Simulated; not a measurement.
Field gradients of MgCrO4 from run to run

Cell of run 1: a refined structure from the COD, atoms as given.

Space group Cmcm (No. 63); a = 5.4970, b = 8.3680, c = 6.1470 Å.

```
site  Wyckoff  site symmetry       x       y       z
  Mg       4a          2/m..  0.0000  0.0000  0.0000
  Cr       4c            m2m  0.5000  0.8550  0.2500
  O5       8f            m..  0.5000  0.7400  0.0300
  O9       8g            ..m  0.2600  0.9800  0.2500
```

One atom of each set is listed; the run and its k-mesh use a cell of 12 atoms with edges of 5.01, 5.01, 6.15 Å.

Relaxed positions (PBE, cell held):

Mg (0.0000, 0.0000, 0.0000)
Cr (0.5000, 0.8600, 0.2500)
O5 (0.5000, 0.7482, 0.0359)
O9 (0.2488, 0.9758, 0.2500)

All runs are DFT with the program (plane waves and PAW, scalar-relativistic unless spin–orbit coupling is named, Γ-centred meshes, Fermi–Dirac smearing where given) in this cell.

Run 1: PBE, atoms as given; 420 eV, 5×5×4 k-points, smearing 0.02 eV.
Run 2: PBE, atoms relaxed; 420 eV, 5×5×4 k-points, smearing 0.02 eV.
Run 3: r2SCAN, at the relaxed atoms; 500 eV, 5×5×4 k-points, smearing 0.02 eV.

```csv
run,Mg V_zz (η),Cr V_zz (η),O9 V_zz (η)
1,-0.92 (0.12),-1.69 (0.13),4.69 (0.06)
```

The results of the other runs, out of order. V_zz in 10²¹ V/m²; 3 of the 4 sets of like atoms are followed.

```
result   Mg V_zz (η)  Cr V_zz (η)  O9 V_zz (η)
     A  -0.57 (0.84)  0.95 (0.61)  4.68 (0.05)
     B  -0.56 (0.93)  1.01 (0.82)  5.05 (0.06)
```

(1) Which result belongs to which run?

Answers

(1) A is run 2, B is run 3. Taken one at a time, the positions of the atoms (as given or relaxed) move the tensors on these sites by up to 1.50 (largest principal value of the change, on Cr), the functional (r2SCAN with its higher cutoff) by 0.39 (O9). On some sites the largest principal value moves to another axis from run to run, and the sign of V_zz can flip with it.

In runs 1, 3 the atoms aren't at the calculated equilibrium (largest force 1.8, 0.54 eV/Å).

Cost: 3 timed runs behind this (inputs of 12 atoms) took 10 to 28 s of wall time each, on one thread of Intel Xeon 6975P-C (Granite Rapids). Launch command: `dft run input.yaml --threads 1 --pin off --max-ram 2560MiB --backend cpu --events-out ev --progress --plain --runs-dir out`. The hosts were shared, so the times are rough. The program was a development build.
